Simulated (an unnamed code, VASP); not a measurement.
## One calculation of BeS, two programs

```
Be S
1.0
    -0.00360    2.43575    2.44295
     2.43575   -0.00360    2.44295
     2.42499    2.42499    0.00716
Be S
1 1
Direct
  0.99959 0.99959 0.00083
  0.25041 0.25041 0.24917
```

Alike in both runs: functional PBE; k mesh 6 × 6 × 6; no spin polarisation.

The unnamed code relaxed the structure, and its values are those at the end. VASP's run is a single point on that final structure, the one shown.

```csv
,VASP,unnamed code
version,VASP 6.6.1,unnamed code
potentials or method,"VASP PAW PBE potentials, release 64 (Be, S)","plane waves, PAW"
plane-wave cutoff (eV),520,463
occupations,"gaussian, width 0.01 eV",fixed
valence electrons in the cell,8,8
```

|  | VASP | unnamed code | unnamed code less VASP |
| --- | --- | --- | --- |
| gap on the k mesh at the Fermi level (eV) | 3.09 | 3.09 | -0.001 |
| pressure (GPa) | 0.5 | 0.4 | -0.01 |
| rms of the force components (eV/Å) | 0.006 | 0.006 | +0.0002 |

The unnamed code warned: «symmetry_narrowed_by_cell_relaxation».

A k mesh can miss the band edges. PBE gaps usually lie below the measured ones, often by a third to a half.

How long it took:

- unnamed code: 4.4 s of wall time on 1 thread of an Intel Xeon 6975P-C (Granite Rapids), started by `dft run input.yaml --threads 1 --pin off --max-ram 3072MiB --backend cpu --events-out ev --progress --plain --runs-dir out`.

Each run was timed once on a shared host, so it is rough. The unnamed code's time covers its whole relaxation, of 4 steps. The unnamed code was a development build. These times show the scale of the cost.
